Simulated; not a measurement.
# SnPt (P6_3/mmc): reference runs

Reference runs on SnPt: the cell as given and a disturbed copy.

Program: an electronic-structure code. These are calculated values, not measurements. Logs are shortened: lines on timing, memory, paths and dates and some standing lists are left out, and cuts for length are marked.

### Step 1. Starting point

It takes space group P6_3/mmc (No. 194, hexagonal). The conventional cell has a = 4.101 Å, b = 4.101 Å, c = 5.441 Å, α = 90.00°, β = 90.00°, γ = 120.00°. Pt (site symmetry -3m) has 2 Pt at 2.72 Å and 6 Sn at 2.73 Å as nearest neighbours. Sn (site symmetry -6m2) is surrounded by 6 Pt at 2.73 Å.

### Step 2. Single point, PBE

File input.yaml:

```yaml
crystal:
  lattice:
    - [4.1014, 0.0, 0.0]
    - [-2.0507, 3.5519165911, 0.0]
    - [0.0, 0.0, 5.4405]
  atoms:
    - { symbol: Pt, position: [0.0, 0.0, 0.5] }
    - { symbol: Pt, position: [0.0, 0.0, 0.0] }
    - { symbol: Sn, position: [0.6666666667, 0.3333333333, 0.75] }
    - { symbol: Sn, position: [0.3333333333, 0.6666666667, 0.25] }
kpoints:
  mp_grid: { grid: [8, 8, 5] }
scf:
  occupations: { method: fermi_dirac, width: 0.05 }
hamiltonian:
  xc: pbe
  pseudopotentials: { kind: all_electron, lapw: { basis_error: 0.001 } }
output:
  forces: true
  stress: true
  eigenvalues: true
  populations: true
```

Potentials or basis: all-electron LAPW, scalar-relativistic.

The run is started by

```
dft run input.yaml --threads 2 --pin off --max-ram 6144MiB --backend cpu --events-out ev --progress --plain --runs-dir out
```

The log of the run:

```text
Warning: RAYON_NUM_THREADS=2 ignored (pool sized by the plan → 2); use --threads N
Pt: projections on atomic orbitals take those of the free atom 1s2 2s2 2p6 3s2 3p6 3d10 4s2 4p6 4d10 4f14 5s2 5p6 5d9 6s1, of charge +0.00 (hamiltonian.pseudopotentials.projection_atoms)
Sn: projections on atomic orbitals take those of the free atom 1s2 2s2 2p6 3s2 3p6 3d10 4s2 4p6 4d10 5s2 5p2, of charge +0.00 (hamiltonian.pseudopotentials.projection_atoms)
LAPW: plane waves up to 8.616 Å⁻¹, error target 1.0e-3 eV per atom; small_component_spin mean_spin; Sn in spheres of 1.360 Å, 22 of its electrons in bands, Dirac shells []; Pt in spheres of 1.360 Å, 42 of its electrons in bands, Dirac shells [] (how accurate: hamiltonian.pseudopotentials.lapw.basis_error, Limitations)
Engine: dft, aarch64-unknown-linux-gnu
Pseudopotentials: kind: all_electron
Pseudopotential: Pt, LAPW, valence charge 42, lapw/all_electron/scalar/gaussian/Pt, Koelling and Harmon's equation, gaussian nucleus
Pseudopotential: Sn, LAPW, valence charge 22, lapw/all_electron/scalar/gaussian/Sn, Koelling and Harmon's equation, gaussian nucleus
Functional definition: PBE
  parameter kappa = 0.804
  parameter beta = 0.06672455060314922
  exchange = pbe_x(kappa = kappa, mu = beta*pi^2/3)
  correlation = pbe_c(beta = beta)
Crystal: 4 atoms, lattice volume = 79.256 Å³
Basis set: ecut = 282.8051566417432 eV, 879 PW (Γ), exchange–correlation at level 2
Bands: 77, of which v1, the nominal top of the filled ones, is band 64 counted from 1 (63 counted from 0)
Symmetry: 24 space group operations
Space group: P63/mmc (ITA 194), of the structure as read, at distance tolerance 4.3e-5 Å
k-points: 30 of 320
Non-local potential: Pt, projectors of the file, none
Non-local potential: Sn, projectors of the file, none
Initial density: superposition of atomic densities (chi_scale 0.1, normalization cell, long waves kept (reshape's long-wave potential 0.00 eV rms))
Initial wavefunctions: plane waves of lowest kinetic energy (no species holds an atomic orbital)
Functional: x = pbe(κ = 0.804, μ = 0.2195149727645171), c = pbe(β = 0.06672455060314922)
iter 1 solved again at ethr=2.11e-4 eV; its pass at ethr=1.00e-1 eV (dr2=2.70e-1 eV) is discarded
SCF iter   1: F=—  HF=-1338096.258456 eV  |F-HF|=—  |Δ(HF+E_count)|=         —  Δρ=2.42e-2  dr2=2.72e-1  ethr=2.11e-4  ⟨swp⟩=2.8  Hψ=14823  notcnv=0
preconditioner: auto → LDOS  [metal: Δε(μ)=0.105 eV  Ē_g=18.540 eV  σ=0.050 eV  W_gap=0.44  n_scr=34 (ndim 8)  ℏωp=28.9 eV  f_vac=0.066  D(μ)=0.75/eV (n_scr^D=2)  β→1.0]
SCF iter   2: F=—  HF=-1338096.625065 eV  |F-HF|=—  |Δ(HF+E_count)|=   3.67e-1  Δρ=1.92e-2  dr2=5.69e-1  ethr=2.11e-4  ⟨swp⟩=3.0  Hψ=7403  notcnv=0
iter 3 solved again at ethr=5.27e-6 eV; its pass at ethr=2.11e-4 eV (dr2=6.74e-3 eV) is discarded
SCF iter   3: F=—  HF=-1338095.708357 eV  |F-HF|=—  |Δ(HF+E_count)|=   9.17e-1  Δρ=3.49e-3  dr2=6.74e-3  ethr=5.27e-6  ⟨swp⟩=2.0  Hψ=11711  notcnv=0
SCF iter   4: F=—  HF=-1338095.702243 eV  |F-HF|=—  |Δ(HF+E_count)|=         —  Δρ=8.13e-4  dr2=3.57e-4  ethr=5.26e-6  ⟨swp⟩=2.0  Hψ=6579  notcnv=0
the basis was enlarged: its passes take 683.8 KiB over the memory plan, 2 of 2 planned eigensolver slots
SCF iter   5: F=—  HF=-1338095.700117 eV  |F-HF|=—  |Δ(HF+E_count)|=   2.13e-3  Δρ=2.70e-4  dr2=4.24e-5  ethr=2.79e-7  ⟨swp⟩=2.4  Hψ=6597  notcnv=0
SCF iter   6: F=—  HF=-1338095.700168 eV  |F-HF|=—  |Δ(HF+E_count)|=   5.10e-5  Δρ=4.49e-5  dr2=1.31e-6  ethr=3.31e-8  ⟨swp⟩=3.0  Hψ=6851  notcnv=0
SCF iter   7: F=—  HF=-1338095.700169 eV  |F-HF|=—  |Δ(HF+E_count)|=   6.19e-7  Δρ=1.09e-5  dr2=1.05e-7  ethr=1.02e-9  ⟨swp⟩=3.0  Hψ=6833  notcnv=0
SCF iter   8: F=-1338095.700169 eV  HF=-1338095.700169 eV  |F-HF|=1.09e-8  |Δ(HF+E_count)|=   1.09e-7  Δρ=3.52e-6  dr2=5.83e-9  ethr=8.24e-11  ⟨swp⟩=3.0  Hψ=6711  notcnv=0
SCF 1 converged in 8 iterations: F = -1338095.700169 eV  dr2 = 5.83e-9
SCF converged after 8 iterations
Free energy (F): -1338095.700169 eV
Harris-Foulkes:  -1338095.700169 eV  (|F-HF|=1.09e-8)
Internal energy: -1338095.692632 eV  (E = F + TS)
E sigma→0 (E₀):  -1338095.696401 eV
Entropy (-TS):   -0.007537 eV (-1.884 meV/atom)
Fermi energy:    20.652009 eV
--- Per-component energies (eV) ---
  E_band       = -8435.712538
  E_kinetic    = 1491356.262948
  E_xc         = -28388.378982
  E_electrostatic = -2801063.576598  (all electrons and nuclei)
  E_smearing   = -0.007537  (= −TS)
  E_closure    = 0.000000  (closes the sum)
  E_atoms      = -1338073.656354  (free atoms, spherical and without spin; not in F)
  Σ components = -1338095.700169   (vs F -1338095.700169, Δ=0.00e0)
  Basis errors (estimates in eV, not in F): energy 3.1e-4 per atom: plane waves 2.7e-4 (1.5e-4 summed), levels above the bands 4.8e-104, relativity 5.8e-8, radial functions 4.5e-5, core shells 1.9e-7; eigenvalues (radial functions only) 1.7e-6; not estimated: angular momenta, meshes, grids; target (lapw.basis_error) 1.0e-3; muffin-tin radii Sn 1.360 Å, Pt 1.360 Å
--- Forces (eV/Å), atoms counted from 1 ---
  atom   1  Pt    -0.00000000    -0.00000000    -0.00000000
  atom   2  Pt    -0.00000000    -0.00000000     0.00000000
  atom   3  Sn    -0.00000000     0.00000000    -0.00000000
  atom   4  Sn     0.00000000    -0.00000000     0.00000000
  max |Σ_I F_I| component: 1.58e-30 eV/Å
--- Stress (GPa, compression-positive) ---
        7.670526      -0.000000       0.000000
        0.000000       7.670526       0.000000
        0.000000       0.000000       7.646772
  P = ⅓ Tr σ = 7.6626 GPa (76.626 kbar)
--- Band table (eV; the first three rows and the last of 30) ---
  k-point 0: bands = ["-282.8578", "-282.8578", "-282.8578", "-282.8578", "-282.8511", "-282.8511", "-282.8119", "-282.8119", "-282.8119", "-282.8119", "-108.8868", "-108.8868", "-78.0775", "-78.0626", "-64.6923", "-64.6915", "-64.6697", "-64.6697", "-64.6695", "-64.6695", "-46.6128", "-46.6110", "-46.5818", "-46.5818", "-46.5806", "-46.5806", "-46.5805", "-46.5805", "-46.5574", "-46.5566", "-46.5566", "-46.5561", "-46.5561", "-46.5559", "-32.5633", "-32.2985", "-32.2985", "-32.2682", "-32.2682", "-32.2506", "-1.0006", "-1.0006", "-0.9507", "-0.9507", "-0.9417", "-0.9316", "-0.9316", "-0.9243", "-0.9023", "-0.9023", "9.1682", "14.1665", "14.3871", "14.8716", "15.2051", "15.2051", "16.3898", "16.3898", "17.3340", "17.3340", "18.6469", "18.6469", "21.8593", "22.4103", "22.4103", "24.4412", "25.4536", "25.9642", "25.9642", "26.5482", "27.3219", "27.3219", "29.5134", "29.5648", "29.5648", "31.1275", "31.9170"]
  k-point 1: bands = ["-282.8578", "-282.8578", "-282.8578", "-282.8578", "-282.8511", "-282.8511", "-282.8119", "-282.8119", "-282.8119", "-282.8119", "-108.8868", "-108.8868", "-78.0761", "-78.0640", "-64.6922", "-64.6916", "-64.6697", "-64.6697", "-64.6695", "-64.6695", "-46.6127", "-46.6111", "-46.5817", "-46.5817", "-46.5807", "-46.5807", "-46.5805", "-46.5805", "-46.5573", "-46.5565", "-46.5565", "-46.5562", "-46.5562", "-46.5561", "-32.5339", "-32.2956", "-32.2956", "-32.2810", "-32.2711", "-32.2711", "-0.9936", "-0.9936", "-0.9521", "-0.9521", "-0.9397", "-0.9312", "-0.9312", "-0.9256", "-0.9086", "-0.9086", "9.4043", "12.6086", "15.1632", "15.3790", "15.3790", "15.9070", "16.5240", "16.5240", "17.1118", "17.1118", "18.2299", "18.2299", "21.2601", "22.9916", "22.9916", "24.2904", "25.0149", "25.8063", "25.8063", "27.0740", "27.4177", "27.4177", "28.8128", "29.0593", "29.0593", "30.0149", "32.3107"]
  k-point 2: bands = ["-282.8578", "-282.8578", "-282.8578", "-282.8578", "-282.8511", "-282.8511", "-282.8119", "-282.8119", "-282.8119", "-282.8119", "-108.8868", "-108.8868", "-78.0724", "-78.0677", "-64.6920", "-64.6917", "-64.6696", "-64.6696", "-64.6695", "-64.6695", "-46.6122", "-46.6116", "-46.5814", "-46.5814", "-46.5810", "-46.5810", "-46.5805", "-46.5805", "-46.5569", "-46.5565", "-46.5564", "-46.5564", "-46.5563", "-46.5563", "-32.4565", "-32.3599", "-32.2881", "-32.2881", "-32.2787", "-32.2787", "-0.9762", "-0.9762", "-0.9594", "-0.9594", "-0.9347", "-0.9293", "-0.9290", "-0.9290", "-0.9214", "-0.9214", "10.0923", "11.1823", "15.8655", "15.8655", "15.9300", "16.5333", "16.5333", "16.5944", "16.9096", "16.9096", "17.5062", "17.5062", "21.0935", "22.4831", "24.1600", "24.1600", "25.2224", "25.2224", "26.1818", "27.4700", "27.6930", "27.6930", "27.9581", "28.0869", "28.2273", "28.2273", "34.3352"]
  k-point 29: bands = ["-282.8578", "-282.8578", "-282.8578", "-282.8578", "-282.8511", "-282.8511", "-282.8119", "-282.8119", "-282.8119", "-282.8119", "-108.8868", "-108.8868", "-78.0723", "-78.0677", "-64.6919", "-64.6919", "-64.6696", "-64.6696", "-64.6696", "-64.6696", "-46.6122", "-46.6116", "-46.5814", "-46.5814", "-46.5810", "-46.5810", "-46.5805", "-46.5805", "-46.5569", "-46.5565", "-46.5564", "-46.5564", "-46.5563", "-46.5563", "-32.4561", "-32.3597", "-32.2901", "-32.2895", "-32.2806", "-32.2800", "-0.9792", "-0.9699", "-0.9699", "-0.9422", "-0.9358", "-0.9295", "-0.9216", "-0.9200", "-0.8987", "-0.8981", "12.4314", "12.4749", "14.6683", "15.2675", "15.5079", "16.1252", "16.5275", "16.7365", "16.9923", "17.3583", "17.4190", "17.6084", "18.6861", "19.0838", "19.6235", "20.3632", "25.8713", "26.2344", "27.5898", "27.8667", "28.8864", "29.8892", "30.2033", "30.5596", "31.4060", "31.8916", "32.7737"]
--- Löwdin populations: 4 sites ---
  site symbol       q [e]
     0     Pt     77.7835
     1     Pt     77.7835
     2     Sn     50.0870
     3     Sn     50.0870
  spilling = 0.001012 (of n_electrons = 256.000000)
```

Wall time 28 s (2 threads of Arm Neoverse V2, shared host); peak memory 0.66 GiB.

What came out:

- Free energy: -1338095.7002 eV
- Pressure: 7.7 GPa
- Band gap on the k mesh: none (metal or under the smearing width)

Spin-orbit coupling is left out, which matters for the levels of Pt.

### Step 3. Single point, PBE (atoms moved at random, drawn with an rms of 0.05 Å)

File input.yaml:

```yaml
crystal:
  lattice:
    - [4.1014, 0.0, 0.0]
    - [-2.0507, 3.5519165911, 0.0]
    - [0.0, 0.0, 5.4405]
  atoms:
    - { symbol: Pt, position: [-0.003976, 0.005026, 0.508913] }
    - { symbol: Pt, position: [0.000177, 0.000344, -0.001176] }
    - { symbol: Sn, position: [0.646489, 0.322681, 0.761662] }
    - { symbol: Sn, position: [0.331971, 0.675044, 0.252907] }
kpoints:
  mp_grid: { grid: [8, 8, 5] }
scf:
  occupations: { method: fermi_dirac, width: 0.05 }
hamiltonian:
  xc: pbe
  pseudopotentials: { kind: all_electron, lapw: { basis_error: 0.001 } }
output:
  forces: true
  stress: true
  eigenvalues: true
  populations: true
```

Potentials or basis: all-electron LAPW, scalar-relativistic.

The run is started by

```
dft run input.yaml --threads 2 --pin off --max-ram 6144MiB --backend cpu --events-out ev --progress --plain --runs-dir out
```

Run time: 4.8 min. Hardware: 2 threads of Arm Neoverse V2, shared host; peak memory 1.8 GiB.

The run converged. Its results:

- Free energy: -1338095.6427 eV
- Pressure: 8.1 GPa
- Largest force: 0.997 eV/Å
- Band gap on the k mesh: none (metal or under the smearing width)

Forces in eV/Å, atoms in the order of the input:
```
Pt  -0.186 -0.138 -0.731
Pt  -0.390 -0.128  0.909
Sn   0.534  0.491 -0.363
Sn   0.041 -0.226  0.184
```

Stress tensor (GPa, compression positive):
```
 9.48  0.97 -0.13
 0.97  6.59 -0.19
-0.13 -0.19  8.23
```

Levels at points of the mesh, in eV from the Fermi level:
```
             k point  band 62  band 63  band 64  band 65  band 66  band 67
  (0.00, 0.00, 0.00)    -1.98     1.19     1.63     1.92     3.77     4.82
 (0.00, -0.50, 0.00)    -2.07    -2.00    -1.72    -1.51     1.06     2.60
 (-0.50, 0.00, 0.00)    -2.00    -1.95    -1.91    -1.52     1.05     2.70
(-0.50, -0.50, 0.00)    -2.04    -1.98    -1.80    -1.50     1.05     2.65
```

Spin-orbit coupling is left out, which matters for the levels of Pt.
